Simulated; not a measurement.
# TiSe2 (P-3m1): further runs

One crystal, TiSe2, is run at these levels: RPBE+D3(BJ); tasks: single point, equation of state.

The COD entry that gives the cell may itself be a prediction, so a difference from it is no test against experiment.

Program: an electronic-structure code. These are calculated values, not measurements. Logs are shortened: lines on timing, memory, paths and dates and some standing lists are left out, and cuts for length are marked.

## (1) The structure

It takes space group P-3m1 (No. 164, trigonal). Conventional cell: a = 3.536 Å, b = 3.536 Å, c = 6.004 Å, α = 90.00°, β = 90.00°, γ = 120.00°. Around Se (site symmetry 3m) lie 3 Ti at 2.55 Å. Around Ti (site symmetry -3m) lie 6 Se at 2.55 Å.

## (2) Single point, RPBE+D3(BJ), 20.37 Å³/atom (volume scaled by 0.94)

File input.yaml:

```yaml
crystal:
  lattice:
    - [3.4638164804, 0.0, 0.0]
    - [-1.7319082402, 2.9997530661, 0.0]
    - [0.0, 0.0, 5.8814349967]
  atoms:
    - { symbol: Se, position: [0.6666666667, 0.3333333333, 0.7448] }
    - { symbol: Se, position: [0.3333333333, 0.6666666667, 0.2552] }
    - { symbol: Ti, position: [0.0, 0.0, 0.0] }
hamiltonian:
  xc: rpbe
  pseudopotentials: { kind: paw }
  dispersion: d3bj
kpoints:
  mp_grid: { grid: [9, 9, 5] }
scf:
  occupations: { method: fermi_dirac, width: 0.05 }
output:
  forces: true
  stress: true
  eigenvalues: true
```

Potentials or basis: built-in PAW.

Started as:

```bash
> dft run input.yaml --threads 2 --pin off --max-ram 5120MiB --backend cpu --events-out ev --progress --plain --runs-dir out
```

The log of the run:

```text
Warning: RAYON_NUM_THREADS=2 ignored (pool sized by the plan → 2); use --threads N
Engine: dft, aarch64-unknown-linux-gnu
Pseudopotentials: kind: paw
Pseudopotential: Se, paw, valence charge 16, recommended cutoff 420 eV (normal), Se.paw
Pseudopotential: Ti, paw, valence charge 12, recommended cutoff 420 eV (normal), Ti.paw
Functional definition: RPBE
  parameter kappa = 0.804
  parameter beta = 0.06672455060314922
  exchange = rpbe_x(kappa = kappa, mu = beta*pi^2/3)
  correlation = pbe_c(beta = beta)
Crystal: 3 atoms, lattice volume = 61.112 Å³
Basis set: ecut = 420 eV, 1165 PW (Γ), exchange–correlation on 48×48×80 points (8 copies of the dense FFT grid, shifted against one another)
Bands: 27, of which v1, the nominal top of the filled ones, is band 22 counted from 1 (21 counted from 0)
Symmetry: 12 space group operations
Space group: P-3m1 (ITA 164), of the structure as read, at distance tolerance 3.9e-5 Å
k-points: 50 of 405
Non-local potential: Se, projectors of the file, l = 0: 2, l = 1: 2, l = 2: 3, l = 3: 1
Non-local potential: Ti, projectors of the file, l = 0: 3, l = 1: 2, l = 2: 3, l = 3: 1
PAW form: soft (Blöchl's): semilocal exchange-correlation on the pseudo side does not see the compensation charge
PAW frozen core: Se, regenerated for the run's functional, and the local potential with it (the file was generated under x = pbe(κ = 0.804, μ = 0.2195149727645171), c = pbe(β = 0.06672455060314922))
PAW frozen core: Ti, regenerated for the run's functional, and the local potential with it (the file was generated under x = pbe(κ = 0.804, μ = 0.2195149727645171), c = pbe(β = 0.06672455060314922))
PAW one-centre angular grid: Se, 590 points (default); XC on 64 Gauss nodes
PAW one-centre angular grid: Ti, 590 points (default); XC on 64 Gauss nodes
Initial density: superposition of atomic densities (neutral atoms: chi_scale 0, normalization atom), corrected by the library's trained network
Initial wavefunctions: pseudopotential atomic-orbital guess
Functional: x = rpbe, c = pbe(β = 0.06672455060314922)
SCF iter   1: F=—  HF=-13463.656974 eV  |F-HF|=—  |Δ(HF+E_count)|=         —  Δρ=3.39e-3  dr2=1.46e-2  ethr=1.77e-3  ⟨swp⟩=5.6  Hψ=5036  notcnv=0
preconditioner: auto → LDOS  [metal: Δε(μ)=0.065 eV  Ē_g=7.543 eV  σ=0.050 eV  W_gap=0.31  n_scr=22 (ndim 8)  ℏωp=19.0 eV  f_vac=0.025  D(μ)=0.69/eV (n_scr^D=2)  β→1.0]
SCF iter   2: F=—  HF=-13463.663001 eV  |F-HF|=—  |Δ(HF+E_count)|=   6.03e-3  Δρ=6.06e-3  dr2=5.08e-2  ethr=3.31e-5  ⟨swp⟩=2.3  Hψ=2565  notcnv=0
SCF iter   3: F=—  HF=-13463.657278 eV  |F-HF|=—  |Δ(HF+E_count)|=   5.72e-3  Δρ=1.01e-3  dr2=1.18e-3  ethr=3.31e-5  ⟨swp⟩=2.0  Hψ=1899  notcnv=0
SCF iter   4: F=—  HF=-13463.657151 eV  |F-HF|=—  |Δ(HF+E_count)|=   1.27e-4  Δρ=8.62e-5  dr2=9.83e-6  ethr=2.69e-6  ⟨swp⟩=1.1  Hψ=1355  notcnv=0
SCF iter   5: F=—  HF=-13463.657165 eV  |F-HF|=—  |Δ(HF+E_count)|=   1.39e-5  Δρ=1.63e-5  dr2=1.29e-7  ethr=2.23e-8  ⟨swp⟩=2.0  Hψ=2394  notcnv=0
SCF iter   6: F=-13463.657165 eV  HF=-13463.657165 eV  |F-HF|=7.55e-9  |Δ(HF+E_count)|=   1.60e-7  Δρ=3.34e-6  dr2=3.57e-9  ethr=2.27e-10  ⟨swp⟩=5.3  Hψ=5788  notcnv=0
SCF 1 converged in 6 iterations: F = -13463.657165 eV  dr2 = 3.57e-9
SCF converged after 6 iterations
Free energy (F): -13463.657165 eV
Harris-Foulkes:  -13463.657165 eV  (|F-HF|=7.55e-9)
Internal energy: -13463.651436 eV  (E = F + TS)
E sigma→0 (E₀):  -13463.654300 eV
Entropy (-TS):   -0.005730 eV (-1.910 meV/atom)
Fermi energy:    10.719985 eV
--- Per-component energies (eV) ---
  E_band       = -879.150250
  E_kinetic    = 513.370006
  E_local      = -5622.734803  (includes V_loc(G=0)·N_el)
  E_nonlocal   = -1189.738309
  E_hartree    = 2733.828885
  E_xc         = -309.019531
  E_vxc        = -321.695691  (∫ρ·V_xc dr)
  E_paw        = -4883.894244  (= ΣΔE_a)
  E_vpaw       = 273.991725  (= ΣTr[D̂ρ^β])
  E_aug_tail   = -0.001043  (compensation charges beyond the density's cutoff)
  E_ewald      = -4698.562766
  E_disp       = -6.298163  (pairwise vdW)
  E_core_change = -0.601468  (= ΣΔE_core)
  E_smearing   = -0.005730  (= −TS)
  E_closure    = -0.000000  (closes the sum)
  Σ components = -13463.657165   (vs F -13463.657165, Δ=0.00e0)
--- Forces (eV/Å), atoms counted from 1 ---
  atom   1  Se     0.00000000    -0.00000000    -0.39139512
  atom   2  Se    -0.00000000     0.00000000     0.39139512
  atom   3  Ti    -0.00000000     0.00000000     0.00000000
  max |Σ_I F_I| component: 9.25e-18 eV/Å
--- Stress (GPa, compression-positive) ---
      -11.913219       0.000000       0.000000
       -0.000000     -11.913219      -0.000000
        0.000000      -0.000000      -5.476834
  P = ⅓ Tr σ = -9.7678 GPa (-97.678 kbar)
--- Band table (eV; the first three rows and the last of 50) ---
  k-point 0: bands = ["-46.8630", "-36.6331", "-36.6331", "-36.6328", "-36.6328", "-36.6236", "-36.6236", "-36.6228", "-36.6228", "-36.6184", "-36.6178", "-23.0540", "-23.0246", "-23.0246", "-3.5830", "-1.9590", "5.0338", "8.2572", "8.2572", "10.9615", "11.2186", "11.2186", "11.2879", "11.2879", "11.4164", "14.3056", "14.3056"]
  k-point 1: bands = ["-46.8630", "-36.6333", "-36.6333", "-36.6326", "-36.6326", "-36.6235", "-36.6235", "-36.6228", "-36.6228", "-36.6184", "-36.6179", "-23.0540", "-23.0246", "-23.0246", "-3.4782", "-2.1441", "5.4433", "8.2770", "8.2770", "9.8705", "11.1873", "11.1873", "11.2258", "11.2258", "11.8935", "14.4362", "14.4362"]
  k-point 2: bands = ["-46.8630", "-36.6335", "-36.6335", "-36.6324", "-36.6324", "-36.6235", "-36.6235", "-36.6229", "-36.6229", "-36.6182", "-36.6180", "-23.0541", "-23.0246", "-23.0246", "-3.2191", "-2.5247", "6.4433", "8.3103", "8.3103", "8.3858", "11.0654", "11.0654", "11.2045", "11.2045", "12.1027", "14.6456", "14.6456"]
  k-point 49: bands = ["-46.8522", "-36.6327", "-36.6319", "-36.6319", "-36.6306", "-36.6235", "-36.6235", "-36.6232", "-36.6228", "-36.6167", "-36.6167", "-23.1047", "-23.1047", "-23.0229", "-1.5997", "-1.5997", "6.1723", "6.1723", "6.6275", "7.5133", "8.4873", "8.4873", "11.9490", "12.1324", "12.1324", "14.3053", "14.3053"]
```

Wall time 2.9 s (2 threads of Arm Neoverse V1, shared host); peak memory 0.37 GiB.

Results:

```yaml
Free_energy: -13463.6572 eV
Pressure: -9.8 GPa
Largest_force: 0.391 eV/Å
Band_gap_on_the_k_mesh: none (metal or under the smearing width)
```

Caveat: the PAW data sets come from PBE, with cores solved anew for the run's functional, which leaves a small shift of forces and pressure.

## (3) Single point, RPBE+D3(BJ), 20.80 Å³/atom (volume scaled by 0.96)

input.yaml, as its differences from that of step 2:

```diff
@@ -2,5 +2,5 @@
   lattice:
-    - [3.4638164804, 0.0, 0.0]
-    - [-1.7319082402, 2.9997530661, 0.0]
-    - [0.0, 0.0, 5.8814349967]
+    - [3.4882103579, 0.0, 0.0]
+    - [-1.744105179, 3.0208787837, 0.0]
+    - [0.0, 0.0, 5.9228549177]
   atoms:
@@ -21 +21,5 @@
   eigenvalues: true
+  write_density: true
+  write_potential: true
+  elf: true
+  volumetric_format: npy
```

Potentials or basis: built-in PAW.

Started as:

```bash
> dft run input.yaml --threads 2 --pin off --max-ram 5120MiB --backend cpu --events-out ev --progress --plain --runs-dir out
```

Wall time 3.5 s (2 threads of Arm Neoverse V1, shared host); peak memory 0.38 GiB.

Results (log left out):

- Free energy: -13463.5719 eV
- Pressure: -11.2 GPa
- Largest force: 0.133 eV/Å
- Band gap on the k mesh: none (metal or under the smearing width)

Caveat: the PAW data sets come from PBE, with cores solved anew for the run's functional, which leaves a small shift of forces and pressure.

## (4) Single point, RPBE+D3(BJ), 21.24 Å³/atom (volume scaled by 0.98)

input.yaml, as its differences from that of step 3:

```diff
@@ -2,5 +2,5 @@
   lattice:
-    - [3.4882103579, 0.0, 0.0]
-    - [-1.744105179, 3.0208787837, 0.0]
-    - [0.0, 0.0, 5.9228549177]
+    - [3.5122677413, 0.0, 0.0]
+    - [-1.7561338707, 3.0417130889, 0.0]
+    - [0.0, 0.0, 5.9637034838]
   atoms:
@@ -21,5 +21 @@
   eigenvalues: true
-  write_density: true
-  write_potential: true
-  elf: true
-  volumetric_format: npy
```

Started as:

```bash
> dft run input.yaml --threads 2 --pin off --max-ram 5120MiB --backend cpu --events-out ev --progress --plain --runs-dir out
```

It took 2.6 s on 2 threads of Arm Neoverse V1, shared host; peak memory 0.38 GiB.

Results (log left out):

```yaml
Free_energy: -13463.4754 eV
Pressure: -12.5 GPa
Largest_force: 0.109 eV/Å
Band_gap_on_the_k_mesh: none (metal or under the smearing width)
```

Caveat: the PAW data sets come from PBE, with cores solved anew for the run's functional, which leaves a small shift of forces and pressure.

## (5) Single point, RPBE+D3(BJ), 21.67 Å³/atom

input.yaml, as its differences from that of step 4:

```diff
@@ -2,5 +2,5 @@
   lattice:
-    - [3.5122677413, 0.0, 0.0]
-    - [-1.7561338707, 3.0417130889, 0.0]
-    - [0.0, 0.0, 5.9637034838]
+    - [3.536, 0.0, 0.0]
+    - [-1.768, 3.0622658278, 0.0]
+    - [0.0, 0.0, 6.004]
   atoms:
```

Started as:

```bash
> dft run input.yaml --threads 2 --pin off --max-ram 5120MiB --backend cpu --events-out ev --progress --plain --runs-dir out
```

It took 2.8 s on 2 threads of Arm Neoverse V1, shared host; peak memory 0.38 GiB.

Results (log left out):

```
Free energy            : -13463.3691 eV
Pressure               : -13.7 GPa
Largest force          : 0.335 eV/Å
Band gap on the k mesh : none (metal or under the smearing width)
```

Caveat: the PAW data sets come from PBE, with cores solved anew for the run's functional, which leaves a small shift of forces and pressure.

## (6) Single point, RPBE+D3(BJ), 22.10 Å³/atom (volume scaled by 1.02)

input.yaml, as its differences from that of step 5:

```diff
@@ -2,5 +2,5 @@
   lattice:
-    - [3.536, 0.0, 0.0]
-    - [-1.768, 3.0622658278, 0.0]
-    - [0.0, 0.0, 6.004]
+    - [3.559417901, 0.0, 0.0]
+    - [-1.7797089505, 3.082546325, 0.0]
+    - [0.0, 0.0, 6.0437627482]
   atoms:
```

Potentials or basis: built-in PAW.

Started as:

```bash
> dft run input.yaml --threads 2 --pin off --max-ram 5120MiB --backend cpu --events-out ev --progress --plain --runs-dir out
```

Run time: 2.9 s. Hardware: 2 threads of Arm Neoverse V1, shared host; peak memory 0.38 GiB.

It converged, with:

- Free energy: -13463.2540 eV
- Pressure: -14.7 GPa
- Largest force: 0.545 eV/Å
- Band gap on the k mesh: none (metal or under the smearing width)

Caveat: the PAW data sets come from PBE, with cores solved anew for the run's functional, which leaves a small shift of forces and pressure.

## (7) Single point, RPBE+D3(BJ), 22.54 Å³/atom (volume scaled by 1.04)

input.yaml, as its differences from that of step 6:

```diff
@@ -2,5 +2,5 @@
   lattice:
-    - [3.559417901, 0.0, 0.0]
-    - [-1.7797089505, 3.082546325, 0.0]
-    - [0.0, 0.0, 6.0437627482]
+    - [3.5825316519, 0.0, 0.0]
+    - [-1.791265826, 3.1025634204, 0.0]
+    - [0.0, 0.0, 6.0830090605]
   atoms:
```

Started as:

```bash
> dft run input.yaml --threads 2 --pin off --max-ram 5120MiB --backend cpu --events-out ev --progress --plain --runs-dir out
```

It took 2.9 s on 2 threads of Arm Neoverse V1, shared host; peak memory 0.38 GiB.

It converged, with:

| Property | Result |
| --- | --- |
| Free energy | -13463.1313 eV |
| Pressure | -15.6 GPa |
| Largest force | 0.742 eV/Å |
| Band gap on the k mesh | none (metal or under the smearing width) |

Caveat: the PAW data sets come from PBE, with cores solved anew for the run's functional, which leaves a small shift of forces and pressure.

## (8) Single point, RPBE+D3(BJ), 22.97 Å³/atom (volume scaled by 1.06)

input.yaml, as its differences from that of step 7:

```diff
@@ -2,5 +2,5 @@
   lattice:
-    - [3.5825316519, 0.0, 0.0]
-    - [-1.791265826, 3.1025634204, 0.0]
-    - [0.0, 0.0, 6.0830090605]
+    - [3.6053509401, 0.0, 0.0]
+    - [-1.80267547, 3.1223255037, 0.0]
+    - [0.0, 0.0, 6.1217553858]
   atoms:
```

Started as:

```bash
> dft run input.yaml --threads 2 --pin off --max-ram 5120MiB --backend cpu --events-out ev --progress --plain --runs-dir out
```

Run time: 3.2 s. Hardware: 2 threads of Arm Neoverse V1, shared host; peak memory 0.39 GiB.

The run converged. Its results:

| Quantity | Value |
| --- | --- |
| Free energy | -13463.0017 eV |
| Pressure | -16.4 GPa |
| Largest force | 0.926 eV/Å |
| Band gap on the k mesh | none (metal or under the smearing width) |

Caveat: the PAW data sets come from PBE, with cores solved anew for the run's functional, which leaves a small shift of forces and pressure.

## (9) Equation of state, RPBE+D3(BJ)

Potentials or basis: built-in PAW.

This step only gathers the single runs of the series.

Results:

| Quantity | Value |
| --- | --- |
| Equilibrium volume | 18.34 Å³/atom (rough: see the caveat) |
| Bulk modulus at fixed shape and positions | 115 GPa (rough) |

Energy against volume, from the lowest point:
| volume (Å³/atom) | energy (meV/atom) |
| --- | --- |
| 20.371 | 0.00 |
| 20.804 | 28.44 |
| 21.237 | 60.59 |
| 21.671 | 96.03 |
| 22.104 | 134.38 |
| 22.538 | 175.30 |
| 22.971 | 218.49 |

Caveat: the potentials were made for another functional, which shifts forces and pressure; the minimum lies near or beyond the end of the volumes run; the cell was scaled at fixed shape and fractional positions, which overstates the stiffness of a crystal with free parameters, most of all of layers and chains.
